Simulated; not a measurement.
**ZrBr under changes of volume**

One of the cells (26.155 Å³/atom); the others are scaled copies at fixed shape and fractional positions:

```
CELL_PARAMETERS angstrom
3.05461 -1.77166 0.00000
3.05461 1.77166 0.00000
-2.70295 0.00000 9.66596
ATOMIC_POSITIONS crystal
Zr 0.27940 0.27940 0.37932
Zr 0.72060 0.72060 0.62068
Br 0.85906 0.85906 0.18440
Br 0.14094 0.14094 0.81560
```

The cell comes from a database or a generator and needn't be the stable form of this composition.

| Item | Value |
| --- | --- |
| Program | unnamed code |
| Functional | PBE |
| Potentials or basis | built-in PAW |
| Cutoff | 420 eV (not typed: the program's choice for these potentials) |
| k mesh | 9 × 9 × 3 |
| Occupations | fermi-dirac, width 0.05 eV |
| Spin | no spin polarisation |

| volume (Å³/atom) | energy over the lowest point (meV/atom) | pressure (GPa) | largest force (eV/Å) |
| --- | --- | --- | --- |
| 24.586 | 28.55 | 5.6 | 0.533 |
| 25.109 | 13.32 | 3.7 | 0.340 |
| 25.632 | ? | ? | ? |
| 26.155 | 0.00 | 0.5 | 0.023 |
| 26.678 | 0.80 | -0.9 | 0.156 |
| 27.201 | 5.93 | -2.2 | 0.296 |
| 27.724 | 14.95 | -3.3 | 0.425 |

**Question.** What does the run at 25.632 Å³/atom give?

**Answer.** Energy over the lowest point 4.00 meV/atom; pressure 2.0 GPa; largest force 0.161 eV/Å.

Worked out: A Birch-Murnaghan fit of order 3 (a polynomial in V^(-2/3)) to the other rows has its minimum at 26.32 Å³/atom with B0 = V·E''(V) = 71 GPa and B' = 4.2 at fixed shape and positions, which overstates the stiffness. It gives 4.00 meV/atom at 25.632 Å³/atom, against the run's 4.00, and -dE/dV = 2.0 GPa, against 2.0.

Energies are extrapolated to zero smearing.

Caveats: this functional lacks dispersion, which binds the layers, so the pressure and a relaxed spacing across them are unreliable.

Time and hardware: 7 timed runs behind this (PBE single point; inputs of 4 atoms) needed 4.8 to 7.8 s of wall time each (median 5.6 s), on 2 threads of Arm Neoverse V1. Launch command: `dft run input.yaml --threads 2 --pin off --max-ram 5120MiB --backend cpu --events-out ev --progress --plain --runs-dir out`. The hosts were shared, and the program was a development build.
